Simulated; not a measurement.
# Lattice energy of solid H3PO4

Theory: DFT PBE+D3(BJ), scalar-relativistic, plane waves, PAW.

Plane waves to 420 eV, a k mesh through Γ of 4×4×2 on the computed 32-atom cell and Gaussian smearing (0.02 eV); no spin polarisation.

The relaxed primitive cell holds 4 H3PO4 (symmetry kept; residual pressure 0.00 GPa). Each molecule is also computed alone in a box with 9 Å or more between images, first as cut from the crystal, then relaxed.

```cif
data_structure
_symmetry_space_group_name_H-M 'P 1'
_symmetry_Int_Tables_number 1
_cell_length_a 5.8228
_cell_length_b 4.7819
_cell_length_c 11.6558
_cell_angle_alpha 90.000
_cell_angle_beta 95.805
_cell_angle_gamma 90.000
_cell_volume 322.88
loop_
_atom_site_label
_atom_site_type_symbol
_atom_site_fract_x
_atom_site_fract_y
_atom_site_fract_z
_atom_site_occupancy
H1 H 0.48486 0.63664 0.17785 1
H2 H 0.51514 0.13664 0.32215 1
H3 H 0.51514 0.36336 0.82215 1
H4 H 0.48486 0.86336 0.67785 1
H5 H 0.86786 0.49488 0.17116 1
H6 H 0.13214 0.99488 0.32884 1
H7 H 0.13214 0.50512 0.82884 1
H8 H 0.86786 0.00512 0.67116 1
H9 H 0.27854 0.92826 0.05509 1
H10 H 0.72146 0.42826 0.44491 1
H11 H 0.72146 0.07174 0.94491 1
H12 H 0.27854 0.57174 0.55509 1
P1 P 0.20949 0.31497 0.14254 1
P2 P 0.79051 0.81497 0.35746 1
P3 P 0.79051 0.68503 0.85746 1
P4 P 0.20949 0.18503 0.64254 1
O1 O 0.28133 0.18525 0.25976 1
O2 O 0.71867 0.68525 0.24024 1
O3 O 0.71867 0.81475 0.74024 1
O4 O 0.28133 0.31475 0.75976 1
O5 O 0.32718 0.60785 0.12972 1
O6 O 0.67282 0.10785 0.37028 1
O7 O 0.67282 0.39215 0.87028 1
O8 O 0.32718 0.89215 0.62972 1
O9 O 0.94389 0.35846 0.11896 1
O10 O 0.05611 0.85846 0.38104 1
O11 O 0.05611 0.64154 0.88104 1
O12 O 0.94389 0.14154 0.61896 1
O13 O 0.27847 0.13241 0.03942 1
O14 O 0.72153 0.63241 0.46058 1
O15 O 0.72153 0.86759 0.96058 1
O16 O 0.27847 0.36759 0.53942 1
```

Question: What is the lattice energy?

Answer: -1.626 eV (-156.9 kJ/mol) a molecule against the relaxed free molecules, without zero-point or thermal terms. Free molecules keep the site symmetry that they have in the crystal, and one conformer stands for all of a formula. The molecules are strained by 0.444 eV each in the crystal, which takes 80.7 Å³ a molecule. The gap on the mesh is 6.01 eV in the crystal and 5.90 eV between the free molecule's highest filled and lowest empty level.

Cost: 3 runs of about 12 core-minutes in all, on Intel Xeon Platinum 8375C (Ice Lake) (shared hosts).